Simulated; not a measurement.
# Relaxation of ZrSi

Theory: DFT PBE, scalar-relativistic, plane waves, PAW. Run with 420 eV cutoff, 10×4×10 k-mesh, Gaussian smearing of 0.10 eV, no spin polarisation.

What was changed: uniaxial strain along a, with b, c and atoms relaxed: +3.0 %.

Command:

```bash
dft run input.yaml --threads 1 --pin off --max-ram 2560MiB --backend cpu --events-out ev --progress --plain --runs-dir out
```

Input:

```yaml
crystal:
  lattice:
    - [3.8846829576, 0.0, 0.0]
    - [0.0, 9.8867554711, 0.0]
    - [0.0, 0.0, 3.7418188914]
  atoms:
    - { symbol: Zr, position: [0.5, 0.144816155, 0.25] }
    - { symbol: Zr, position: [0.0, 0.355183845, 0.75] }
    - { symbol: Zr, position: [0.0, 0.644816155, 0.25] }
    - { symbol: Zr, position: [0.5, 0.855183845, 0.75] }
    - { symbol: Si, position: [0.5, 0.4206456877, 0.25] }
    - { symbol: Si, position: [0.0, 0.0793543123, 0.75] }
    - { symbol: Si, position: [0.0, 0.9206456877, 0.25] }
    - { symbol: Si, position: [0.5, 0.5793543123, 0.75] }
basis:
  ecutwfc: 420
kpoints:
  mp_grid: { grid: [10, 4, 10] }
hamiltonian:
  xc: pbe
scf:
  occupations: { method: gaussian, width: 0.1 }
output:
  forces: true
  stress: true
  eigenvalues: true
  write_density: true
  write_potential: true
  elf: true
  volumetric_format: npy
relax:
  adjacent_minimum: "off"
  f_tol: 0.008
  max_steps: 40
  cell: { stress_tol: 0.015, fix: [a, angles] }
```

F is the free energy. Steps run on the plane waves of an earlier cell, but the last one, and at times one on the way, on a freshly chosen basis, so a repeated geometry can differ a little in energy. The held parts of the cell keep their stress, so P needn't end at zero.

Steps:

| step | F − F(1) (eV) | largest force component (eV/Å) | V (Å³/atom) | P (GPa) |
| --- | --- | --- | --- | --- |
| 1 | 0.0000 | 0.084 | 17.964 | -1.68 |
| 2 | 0.0045 | 0.140 | 17.903 | -1.20 |
| 3 | -0.0074 | 0.014 | 17.941 | -1.53 |
| 4 | -0.0074 | 0.014 | 17.933 | -1.46 |
| 5 | -0.0075 | 0.005 | 17.932 | -1.45 |
| 6 | -0.0075 | 0.001 | 17.936 | -1.49 |
| 7 | -0.0074 | 0.001 | 17.936 | -1.49 |

Relaxed structure:

```xyz
8
Lattice="3.8847 0.0000 0.0000 0.0000 9.9336 0.0000 0.0000 0.0000 3.7184" Properties=species:S:1:pos:R:3 pbc="T T T"
Zr    1.9423    1.4343    0.9296
Zr    0.0000    3.5325    2.7888
Zr    0.0000    6.4011    0.9296
Zr    1.9423    8.4993    2.7888
Si    1.9423    4.1734    0.9296
Si    0.0000    0.7935    2.7888
Si    0.0000    9.1402    0.9296
Si    1.9423    5.7603    2.7888
```

It takes space group Cmcm (No. 63, orthorhombic). Conventional cell: a = 3.885 Å, b = 9.934 Å, c = 3.718 Å, α = 90.00°, β = 90.00°, γ = 90.00°. Zr (site symmetry m2m) has 7 Si at 2.74 to 2.96 Å as nearest neighbours. 

The run converged. It took 4.3 min on 1 thread of Arm Neoverse V2 (shared host), peak memory 0.71 GiB.